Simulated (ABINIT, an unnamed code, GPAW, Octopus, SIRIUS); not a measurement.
One calculation of TaSeS, 5 ways

```
Ta Se S
1.0
     3.43333    0.00000    0.00000
    -1.71666    2.97335    0.00000
     0.00000    0.00000    6.39995
Ta Se S
1 1 1
Direct
  0.00000 0.00000 0.01060
  0.66667 0.33333 0.74391
  0.33333 0.66667 0.24549
```

The cell comes from a database or a generator and needn't be the stable form of this composition.

Alike in all runs: task single point; functional PBEsol; k mesh 9 × 9 × 4; occupations fermi-dirac, width 0.05 eV; no spin polarisation; no spin-orbit coupling. Pressure is positive in compression and, in plane waves, holds the error of the finite cutoff.

```tsv
program and potentials	plane-wave cutoff (eV)	notes	pressure (GPa)	largest force (eV/Å)
SIRIUS, all-electron FP-LAPW, apw+lo standard	-	-	-	0.413
GPAW, PAW data sets generated for this functional	600	8.33 valence electrons an atom on average	-4.23	0.400
unnamed code, all-electron LAPW, scalar-relativistic	-	-	-4.33	0.420
ABINIT, PseudoDojo NC SR PBEsol v0.4.1 standard	1170	11.67 valence electrons an atom on average	-4.37	0.421
Octopus, pseudodojo_pbesol (PseudoDojo 0.4, PBEsol)	-	11.67 valence electrons an atom on average	-	?
```

**Question.** Estimate from the other rows what the run with Octopus, pseudodojo_pbesol (PseudoDojo 0.4, PBEsol) gave.

**Answer.** Largest force 0.426 eV/Å. The other rows, which needn't bracket it: pressure -4.37 to -4.23; largest force 0.400 to 0.421.

Run times: PBEsol single point in the unnamed code, 29 s on 2 threads. The hosts were shared, so the times are rough. The unnamed code was a development build.
